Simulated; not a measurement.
Band structure of CdSe

```
Cd Se
1.0
     4.34609    0.00000    0.00000
    -2.17304    3.76382    0.00000
     0.00000    0.00000    7.08984
Cd Se
2 2
Cartesian
  2.1730 1.2546 3.5446
  0.0000 2.5092 7.0895
  2.1730 1.2546 6.2100
  0.0000 2.5092 2.6651
```

Atoms are numbered in the order listed.

The cell is the one relaxed in the Materials Project (mp-1070), not relaxed further here; entries there can be hypothetical.

The calculation used an electronic-structure code, DFT, r2SCAN, all-electron LAPW, scalar-relativistic.

The runs use a Γ-centred 8×8×5 k mesh, Fermi–Dirac smearing of 0.01 eV, basis error target 1 meV/atom, no spin polarisation.

Points in fractions of the reciprocal vectors of this cell: Γ (0, 0, 0), M (0.5, 0, 0), K (0.333, 0.333, 0), A (0, 0, 0.5), L (0.5, 0, 0.5), H (0.333, 0.333, 0.5). The path joins them by straight lines in the order Γ–M–K–Γ–A–L–H–A–L; legs that retrace an earlier one aren't tabulated. Energies are in eV from the top of the valence band.

Task: Is there a gap, and where are the band edges?

Result: 1.10 eV, direct at Γ.

Task: List the levels between -8 and 6 eV at the symmetry points.

Result: 
Γ: -7.77 (×2), -7.71 (×2), -7.45, -4.22, -0.73 (×2), -0.04, 0.00 (×2), 1.10, 2.65
M: -7.88, -7.86, -7.85, -7.80, -7.73, -7.69, -7.48, -7.36, -4.06, -3.50, -2.55, -1.78, -1.26, -0.72, 3.62, 3.72, 5.10
K: -7.92 (×2), -7.87, -7.78 (×2), -7.77, -7.72, -7.34 (×2), -3.64 (×2), -2.94, -1.80 (×2), -1.61, 4.57, 5.15 (×2)
A: -7.89 (×2), -7.74 (×4), -2.54 (×2), -0.38 (×4), 2.78 (×2)
L: -7.98 (×2), -7.94 (×2), -7.79 (×2), -7.72 (×2), -7.43 (×2), -4.06 (×2), -1.30 (×2), -1.29 (×2), 3.34 (×2), 5.28 (×2)
H: -7.95 (×2), -7.94 (×2), -7.77 (×2), -7.76 (×2), -7.33 (×2), -3.95 (×2), -2.35 (×2), -1.07 (×2), 4.20 (×2)

Kohn–Sham gaps of semilocal functionals usually fall short of measured ones.

The run behind this (4 atoms in its input) took 80 s (wall time) on one thread of Intel Xeon 6975P-C (Granite Rapids). The command was `dft run input.yaml --threads 1 --pin off --max-ram 4096MiB --backend cpu --events-out ev --progress --plain --runs-dir out`. The host was shared, so the time is rough. The program was a development build.
